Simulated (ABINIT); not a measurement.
# InBi (P4/nmm) in ABINIT: a series of runs

One crystal, InBi, is run at these levels: LDA, PBE, r2SCAN; tasks: single point.

All numbers are computed with ABINIT 10.8.3 (patched build); they aren't measurements. Logs are shortened: lines on timing, memory, paths and dates and some standing lists are left out, and cuts for length are marked. The log counts tension as positive stress, the text compression.

**1. The structure**

Symmetry: P4/nmm, No. 129, tetragonal system. The conventional cell has a = 4.959 Å, b = 4.959 Å, c = 4.840 Å, α = 90.00°, β = 90.00°, γ = 90.00°. Bi (site symmetry 4mm) has 4 In at 3.12 Å as nearest neighbours. In (site symmetry -4m2) is surrounded by 4 Bi at 3.12 Å and 4 In at 3.51 Å.

**2. Single point, LDA**

run.abi

```
# Pseudopotentials
pp_dirpath "./"
pseudos "Bi.LDA_PW-JTH.xml, In.LDA_PW-JTH.xml"

# Structure
acell 4.9589 4.9589 4.8396 Angstrom
rprim
     1.0000000000     0.0000000000     0.0000000000
     0.0000000000     1.0000000000     0.0000000000
     0.0000000000     0.0000000000     1.0000000000
ntypat 2
znucl 83 49
natom 4
typat 1 1 2 2
xred
     0.5000000000     0.0000000000     0.6082000000
     0.0000000000     0.5000000000     0.3918000000
     0.5000000000     0.5000000000     0.0000000000
     0.0000000000     0.0000000000     0.0000000000

# Plane-wave basis
ecut 17.0
pawecutdg 34.0

# k points
kptopt 1
ngkpt 2 2 2
nshiftk 1
shiftk 0.0 0.0 0.0

# Exchange and correlation
ixc 7

# Bands and occupations
nband 34
occopt 3
tsmear 0.05 eV

# SCF cycle
nstep 100
tolvrs 1.0e-9

# Output
iomode 3
prtwf 0
prtden 0
prteig 0
prtebands 0
prtvol 2
```

Potentials or basis: JTH PAW LDA v2.0.

Started as:

```
> abinit run.abi > log 2>&1
```

run.abo:

```text
.Version 10.8.3 of ABINIT
 Symmetries : space group P4/n m m (#129); Bravais tP (primitive tetrag.)
================================================================================
 Values of the parameters that define the memory need of the present run
     intxc =       0    ionmov =       0      iscf =      17    lmnmax =      18
     lnmax =       6     mgfft =      36  mpssoang =       3    mqgrid =    3001
     natom =       4  nloc_mem =       2    nspden =       1   nspinor =       1
    nsppol =       1      nsym =      16    n1xccc =       1    ntypat =       2
    occopt =       3   xclevel =       1
       mpw =        1348          nfft =       46656          nkpt =           6
 PAW method is used; the additional fine FFT grid is defined by:
   mgfftf=        50    nfftf =    125000
================================================================================
================================================================================

--------------------------------------------------------------------------------
------------- Echo of variables that govern the present computation ------------
--------------------------------------------------------------------------------
 -outvars: echo values of preprocessed input variables --------
            acell      9.3709628858E+00  9.3709628858E+00  9.1455185589E+00 Bohr
              amu      2.08980370E+02  1.14820000E+02
             ecut      1.70000000E+01 Hartree
              ixc           7
         kptrlatt        2    0    0      0    2    0      0    0    2
          kptrlen      1.82910371E+01
            natom           4
            nband          34
            ngfft          36      36      36
          ngfftdg          50      50      50
             nkpt           6
            nstep         100
             nsym          16
           ntypat           2
           occopt           3
        pawecutdg      3.40000000E+01 Hartree
           prtden           0
        prtebands           0
           prteig           0
           prtvol           2
            prtwf           0
          spgroup         129
           tolvrs      1.00000000E-09
           tsmear      1.83746611E-03 Hartree
            typat      1  1  2  2
           useylm           1
           xangst      2.4794500000E+00  0.0000000000E+00  2.9434447200E+00
                       0.0000000000E+00  2.4794500000E+00  1.8961552800E+00
                       2.4794500000E+00  2.4794500000E+00  0.0000000000E+00
                       0.0000000000E+00  0.0000000000E+00  0.0000000000E+00
            xcart      4.6854814429E+00  0.0000000000E+00  5.5623043875E+00
                       0.0000000000E+00  4.6854814429E+00  3.5832141714E+00
                       4.6854814429E+00  4.6854814429E+00  0.0000000000E+00
                       0.0000000000E+00  0.0000000000E+00  0.0000000000E+00
             xred      5.0000000000E-01  0.0000000000E+00  6.0820000000E-01
                       0.0000000000E+00  5.0000000000E-01  3.9180000000E-01
                       5.0000000000E-01  5.0000000000E-01  0.0000000000E+00
                       0.0000000000E+00  0.0000000000E+00  0.0000000000E+00
            znucl       83.00000   49.00000

================================================================================

 chkinp: Checking input parameters for consistency.

================================================================================
== DATASET  1 ==================================================================

--- !DatasetInfo
iteration_state: {dtset: 1, }
dimensions: {natom: 4, nkpt: 6, mband: 34, nsppol: 1, nspinor: 1, nspden: 1, mpw: 1348, }
cutoff_energies: {ecut:  17.0, pawecutdg:  34.0, }
electrons: {nelect:   5.60000000E+01, charge:   0.00000000E+00, occopt:   3.00000000E+00, tsmear:   1.83746611E-03, }
meta: {optdriver: 0, ionmov: 0, optcell: 0, iscf: 17, paral_kgb: 0, }
...

 Exchange-correlation functional for the present dataset will be:
  LDA: Perdew-Wang 92 LSD fit to Ceperley-Alder data - ixc=7
  J.P.Perdew and Y.Wang, PRB 45, 13244 (1992)

 Real(R)+Recip(G) space primitive vectors, cartesian coordinates (Bohr,Bohr^-1):
 R(1)=  9.3709629  0.0000000  0.0000000  G(1)=  0.1067126  0.0000000  0.0000000
 R(2)=  0.0000000  9.3709629  0.0000000  G(2)=  0.0000000  0.1067126  0.0000000
 R(3)=  0.0000000  0.0000000  9.1455186  G(3)=  0.0000000  0.0000000  0.1093432
 Unit cell volume ucvol=  8.0311321E+02 bohr^3
 Angles (23,13,12)=  9.00000000E+01  9.00000000E+01  9.00000000E+01 degrees

[... 149 lines left out ...]
    3       0.000000000000      0.000000000000      0.000000000000
    4       0.000000000000      0.000000000000      0.000000000000

 cartesian coordinates (angstrom) at end:
    1      2.47945000000000     0.00000000000000     2.94344472000000
    2      0.00000000000000     2.47945000000000     1.89615528000000
    3      2.47945000000000     2.47945000000000     0.00000000000000
    4      0.00000000000000     0.00000000000000     0.00000000000000

 cartesian forces (hartree/bohr) at end:
    1      0.00000000000000     0.00000000000000     0.00265399325594
    2     -0.00000000000000    -0.00000000000000    -0.00265399325594
    3      0.00000000000000     0.00000000000000     0.00000000000000
    4      0.00000000000000     0.00000000000000    -0.00000000000000
 frms,max,avg= 1.0834882E-03 2.6539933E-03   0.000E+00  0.000E+00  0.000E+00 h/b

 cartesian forces (eV/Angstrom) at end:
    1      0.00000000000000     0.00000000000000     0.13647382038096
    2     -0.00000000000000    -0.00000000000000    -0.13647382038096
    3      0.00000000000000     0.00000000000000     0.00000000000000
    4      0.00000000000000     0.00000000000000    -0.00000000000000
 frms,max,avg= 5.5715204E-02 1.3647382E-01   0.000E+00  0.000E+00  0.000E+00 e/A
 length scales=  9.370962885764  9.370962885764  9.145518558943 bohr
              =  4.958900000000  4.958900000000  4.839600000000 angstroms
 Fermi (or HOMO) energy (hartree) =   0.22310   Average Vxc (hartree)=  -0.36106
 Eigenvalues (hartree) for nkpt=   6  k points:
 kpt#   1, nband= 34, wtk=  0.12500, kpt=  0.0000  0.0000  0.0000 (reduced coord)
  -0.59784   -0.59728   -0.59632   -0.59619   -0.59619   -0.59616   -0.59616   -0.59570
  -0.59525   -0.59343   -0.30586   -0.30562   -0.30306   -0.30209   -0.30209   -0.29940
  -0.29940   -0.29843   -0.29731   -0.29368   -0.22128   -0.12617    0.05786    0.10503
   0.10503    0.12154    0.15234    0.25367    0.26674    0.26674    0.34577    0.34577
   0.35368    0.36806
      occupation numbers for kpt#   1
   2.00000    2.00000    2.00000    2.00000    2.00000    2.00000    2.00000    2.00000
   2.00000    2.00000    2.00000    2.00000    2.00000    2.00000    2.00000    2.00000
   2.00000    2.00000    2.00000    2.00000    2.00000    2.00000    2.00000    2.00000
   2.00000    2.00000    2.00000    0.00000    0.00000    0.00000    0.00000    0.00000
   0.00000    0.00000
 kpt#   2, nband= 34, wtk=  0.25000, kpt=  0.5000  0.0000  0.0000 (reduced coord)
  -0.59704   -0.59704   -0.59692   -0.59692   -0.59610   -0.59610   -0.59528   -0.59528
  -0.59482   -0.59482   -0.30243   -0.30243   -0.30077   -0.30077   -0.30071   -0.30071
  -0.30024   -0.30024   -0.29994   -0.29994   -0.17756   -0.17756    0.05262    0.05262
   0.16115    0.16115    0.16618    0.16618    0.27732    0.27732    0.32872    0.32872
[... 40 lines left out ...]
   2.00000    2.00000    2.00000    2.00000    2.00000    2.00000    2.00000    2.00000
   2.00000    2.00000    2.00000    2.00000    0.99761    0.99761    0.00000    0.00000
   0.00000    0.00000
 kpt#   6, nband= 34, wtk=  0.12500, kpt=  0.5000  0.5000  0.5000 (reduced coord)
  -0.59661   -0.59661   -0.59635   -0.59635   -0.59621   -0.59621   -0.59606   -0.59606
  -0.59484   -0.59484   -0.30596   -0.30596   -0.30335   -0.30335   -0.29986   -0.29986
  -0.29904   -0.29904   -0.29687   -0.29687   -0.15293   -0.15293    0.04389    0.04389
   0.07691    0.07691    0.09265    0.09265    0.38166    0.38166    0.43773    0.43773
   0.47614    0.47698
      occupation numbers for kpt#   6
   2.00000    2.00000    2.00000    2.00000    2.00000    2.00000    2.00000    2.00000
   2.00000    2.00000    2.00000    2.00000    2.00000    2.00000    2.00000    2.00000
   2.00000    2.00000    2.00000    2.00000    2.00000    2.00000    2.00000    2.00000
   2.00000    2.00000    2.00000    2.00000    0.00000    0.00000    0.00000    0.00000
   0.00000    0.00000
 Total charge density [el/Bohr^3]
)     Maximum=    3.7141E+00  at reduced coord.    0.5000    0.5000    0.0000
)Next maximum=    3.7141E+00  at reduced coord.    0.0000    0.0000    0.0000
)     Minimum=    4.8062E-03  at reduced coord.    0.5000    0.0000    0.1400
)Next minimum=    4.8062E-03  at reduced coord.    0.0000    0.5000    0.8600
   Integrated=    5.6000E+01

--- !EnergyTerms
iteration_state     : {dtset: 1, }
comment             : Components of total free energy in Hartree
kinetic             :  3.75053218673645E+01
hartree             :  7.62915562137349E+01
xc                  : -2.00579352846784E+01
Ewald energy        : -1.91959787963915E+02
psp_core            :  7.13627070654939E+00
local_psp           : -2.32361313195307E+02
PAW spherical_terms :  6.23847338485936E+01
internal            : -2.61061153807658E+02
'-kT*entropy'       : -1.28911584486050E-03
total_energy        : -2.61062442923503E+02
total_energy_eV     : -7.10387096871081E+03
...

--- !EnergyTermsDC
iteration_state     : {dtset: 1, }
comment             : '"Double-counting" decomposition of free energy'
band_energy         : -1.71485015364842E+01
Ewald energy        : -1.91959787963915E+02
psp_core            :  7.13627070654939E+00
xc_dc               : -8.10833758502325E+01
PAW spherical_terms :  2.19942428423256E+01
internal            : -2.61061151801757E+02
'-kT*entropy'       : -1.28911584486050E-03
total_energy_dc     : -2.61062440917601E+02
total_energy_dc_eV  : -7.10387091412745E+03
...

--- !EnergyTermsWithPAWCore
iteration_state     : {dtset: 1, }
comment             : 'Components of total free energy, including PAW core contributions'
Total energy        : -5.47920440829741E+04
Total energy DC     : -5.47920440809682E+04
Total energy (eV)   : -1.49096747474863E+06
Total energy DC (eV): -1.49096747469404E+06
...

 Cartesian components of stress tensor (hartree/bohr^3)
  sigma(1 1)=  4.27659951E-05  sigma(3 2)=  0.00000000E+00
  sigma(2 2)=  4.27659951E-05  sigma(3 1)=  0.00000000E+00
  sigma(3 3)=  2.21262914E-04  sigma(2 1)=  0.00000000E+00

-Cartesian components of stress tensor (GPa)         [Pressure= -3.0087E+00 GPa]
- sigma(1 1)=  1.25821902E+00  sigma(3 2)=  0.00000000E+00
- sigma(2 2)=  1.25821902E+00  sigma(3 1)=  0.00000000E+00
- sigma(3 3)=  6.50977968E+00  sigma(2 1)=  0.00000000E+00

== END DATASET(S) ==============================================================
================================================================================

 -outvars: echo values of variables after computation  --------
            acell      9.3709628858E+00  9.3709628858E+00  9.1455185589E+00 Bohr
           etotal     -2.6106244092E+02
            fcart      1.2627212083E-31  1.6836282778E-31  2.6539932559E-03
                      -3.7881636250E-31 -5.0508848333E-31 -2.6539932559E-03
                       1.2627212083E-31  1.6836282778E-31  6.9005242306E-31
                       1.2627212083E-31  1.6836282778E-31 -2.0701572692E-30
           strten      4.2765995134E-05  4.2765995134E-05  2.2126291394E-04
                       0.0000000000E+00  0.0000000000E+00  0.0000000000E+00
           xangst      2.4794500000E+00  0.0000000000E+00  2.9434447200E+00
                       0.0000000000E+00  2.4794500000E+00  1.8961552800E+00
                       2.4794500000E+00  2.4794500000E+00  0.0000000000E+00
                       0.0000000000E+00  0.0000000000E+00  0.0000000000E+00
             xred      5.0000000000E-01  0.0000000000E+00  6.0820000000E-01
                       0.0000000000E+00  5.0000000000E-01  3.9180000000E-01
                       5.0000000000E-01  5.0000000000E-01  0.0000000000E+00
                       0.0000000000E+00  0.0000000000E+00  0.0000000000E+00
 Calculation completed.
```

Wall time 6.7 s (1 thread of AMD EPYC 9R45 (Zen 5), shared host); peak memory 0.11 GiB.

What came out:

```
Free energy                                           : -7103.8709 eV
Largest force                                         : 0.136 eV/Å
Band gap on the k mesh                                : none (metal or under the smearing width)
Valence electrons inside the program's atomic spheres : Bi 12.19; In 11.13
```

Forces on the atoms (eV/Å):
```
Bi   0.000  0.000  0.136
Bi   0.000  0.000 -0.136
In   0.000  0.000  0.000
In   0.000  0.000  0.000
```

Caveat: the k mesh is coarse (spacing up to 0.65 Å⁻¹), so the values aren't converged; the cutoff is too short for stress, so the log's stress isn't used; spin-orbit coupling is left out, which moves the levels of the heavy elements.

**3. Single point, PBE**

run.abi

```
pp_dirpath "./"
pseudos "Bi.GGA_PBE-JTH.xml, In.GGA_PBE-JTH.xml"

acell 3*1.0 Angstrom
rprim
     4.9589000000     0.0000000000     0.0000000000
     0.0000000000     4.9589000000     0.0000000000
     0.0000000000     0.0000000000     4.8396000000
ntypat 2
znucl 83 49
natom 4
typat 1 1 2 2
xred
     0.5000000000     0.0000000000     0.6082000000
     0.0000000000     0.5000000000     0.3918000000
     0.5000000000     0.5000000000     0.0000000000
     0.0000000000     0.0000000000     0.0000000000

ecut 462.593566 eV
pawecutdg 34.0

kptopt 1
ngkpt 4 4 4
nshiftk 1
shiftk 0.0 0.0 0.0

ixc 11

nband 34
occopt 3
tsmear 0.00183747

nstep 100
tolvrs 1.0e-9

iomode 3
prtwf 0
prteig 0
prtebands 0
enunit 2
prtden 1
prtvha 1
prtvclmb 1
prtpot 1
```

Potentials or basis: JTH PAW PBE v2.0.

Started as:

```
> abinit run.abi > log 2>&1
```

Wall time 34 s (1 thread of AMD EPYC 9R45 (Zen 5), shared host); peak memory 0.17 GiB.

The run converged. Its results:

| Property | Result |
| --- | --- |
| Free energy | -7085.2212 eV |
| Largest force | 0.160 eV/Å |
| Band gap on the k mesh | none (metal or under the smearing width) |
| Valence electrons inside the program's atomic spheres | Bi 12.16; In 11.12 |

Forces in eV/Å, atoms in the order of the input:
```
Bi   0.000  0.000 -0.160
Bi   0.000  0.000  0.160
In   0.000  0.000  0.000
In   0.000  0.000  0.000
```

Levels at points of the mesh, in eV from the Fermi level:
| k point | band 24 | band 25 | band 26 | band 27 | band 28 | band 29 | band 30 | band 31 | band 32 | band 33 |
| --- | --- | --- | --- | --- | --- | --- | --- | --- | --- | --- |
| (0.00, 0.00, 0.00) | -3.32 | -3.32 | -2.68 | -1.99 | 0.78 | 1.10 | 1.10 | 3.30 | 3.30 | 3.56 |
| (0.50, 0.00, 0.00) | -4.61 | -1.77 | -1.77 | -1.65 | -1.65 | 1.41 | 1.41 | 2.87 | 2.87 | 4.74 |
| (0.50, 0.50, 0.00) | -6.22 | -1.03 | -1.03 | 0.23 | 0.23 | 0.72 | 0.72 | 0.84 | 0.84 | 5.19 |
| (0.00, 0.00, 0.50) | -2.20 | -1.84 | -1.84 | -1.15 | -1.15 | -0.95 | 1.04 | 2.77 | 3.67 | 3.67 |
| (0.50, 0.00, 0.50) | -5.93 | -1.17 | -1.17 | -0.83 | -0.83 | 0.00 | 0.00 | 1.97 | 1.97 | 5.54 |
| (0.50, 0.50, 0.50) | -4.83 | -4.10 | -4.10 | -3.62 | -3.62 | 4.26 | 4.26 | 5.85 | 5.85 | 6.94 |

Caveat: the cutoff is too short for stress, so the log's stress isn't used; spin-orbit coupling is left out, which moves the levels of the heavy elements.

**4. Single point, r2SCAN**

run.abi

```
# Pseudopotentials
pp_dirpath "./"
pseudos "Bi.GGA_PBE-JTH.xml, In.GGA_PBE-JTH.xml"

# Structure
acell 3*1.0
rprim
     9.3709628794     0.0000000000     0.0000000000
     0.0000000000     9.3709628794     0.0000000000
     0.0000000000     0.0000000000     9.1455185527
ntypat 2
znucl 83 49
natom 4
typat 1 1 2 2
xred
     0.5000000000     0.0000000000     0.6082000000
     0.0000000000     0.5000000000     0.3918000000
     0.5000000000     0.5000000000     0.0000000000
     0.0000000000     0.0000000000     0.0000000000

# Plane-wave basis
ecut 20.0
pawecutdg 40.0

# k points
kptopt 1
ngkpt 2 2 2
nshiftk 1
shiftk 0.0 0.0 0.0

# Exchange and correlation
ixc -497498
usekden 1
pawxcdev 0

# Bands and occupations
nband 34
occopt 3
tsmear 0.05 eV

# SCF cycle
nstep 100
tolvrs 1.0e-7

# Output
iomode 3
prtwf 0
prtden 0
prteig 0
prtebands 0
enunit 1
```

Started as:

```
> abinit run.abi > log 2>&1
```

It took 44 s on 1 thread of AMD EPYC 9R45 (Zen 5), shared host; peak memory 0.19 GiB.

It converged, with:

- Free energy: -3133.6781 eV
- Largest force: 0.111 eV/Å
- Band gap on the k mesh: none (metal or under the smearing width)
- Valence electrons inside the program's atomic spheres: Bi 12.18; In 11.10

Forces in eV/Å, atoms in the order of the input:
```
Bi   0.000  0.000  0.111
Bi   0.000  0.000 -0.111
In   0.000  0.000  0.000
In   0.000  0.000  0.000
```

Levels at points of the mesh, in eV from the Fermi level:
```csv
k point,band 25,band 26,band 27,band 28,band 29,band 30,band 31,band 32
"(0.00, 0.00, 0.00)",-3.54,-2.73,-2.10,0.95,1.08,1.08,3.43,3.43
"(0.50, 0.00, 0.00)",-1.94,-1.94,-1.79,-1.79,1.58,1.58,3.00,3.00
"(0.50, 0.50, 0.00)",-1.22,-1.22,0.16,0.16,0.83,0.83,1.03,1.03
"(0.00, 0.00, 0.50)",-1.96,-1.96,-1.32,-1.32,-1.00,1.21,3.01,3.90
"(0.50, 0.00, 0.50)",-1.12,-1.12,-0.95,-0.95,0.00,0.00,2.08,2.08
"(0.50, 0.50, 0.50)",-4.27,-4.27,-3.82,-3.82,4.51,4.51,6.11,6.11
```

Caveat: the k mesh is coarse (spacing up to 0.65 Å⁻¹), so the values aren't converged; the cutoff is too short for stress, so the log's stress isn't used; totals of a meta-GGA on PAW files have another zero than those of a GGA; the PAW data sets were made with another functional, which shifts forces and pressure a little; spin-orbit coupling is left out, which moves the levels of the heavy elements.

**5. Overview**

```tsv
level	potentials or basis	k mesh	cutoff (eV)	fine-grid cutoff	mesh quality	gap on the mesh (eV)	largest force (eV/Å)
LDA	JTH PAW LDA v2.0	2 × 2 × 2	463	925.187 eV	coarse	none	0.14
PBE	JTH PAW PBE v2.0	4 × 4 × 4	463	925.187 eV	not flagged	none	0.16
r2SCAN	JTH PAW PBE v2.0	2 × 2 × 2	544	1088.46 eV	coarse	none	0.11
```

Alike in all rows: task single point; no spin polarisation; cell as given; smearing fermi-dirac 0.05 eV.

Caveats: some runs use coarse meshes; spin-orbit coupling is left out, which moves the levels of the heavy elements; totals of a meta-GGA on PAW files have another zero than those of a GGA (some runs); the PAW data sets were made with another functional, which shifts forces and pressure a little (some runs).

Total energies depend on the potentials used, so only differences within one code and one set of settings carry meaning.
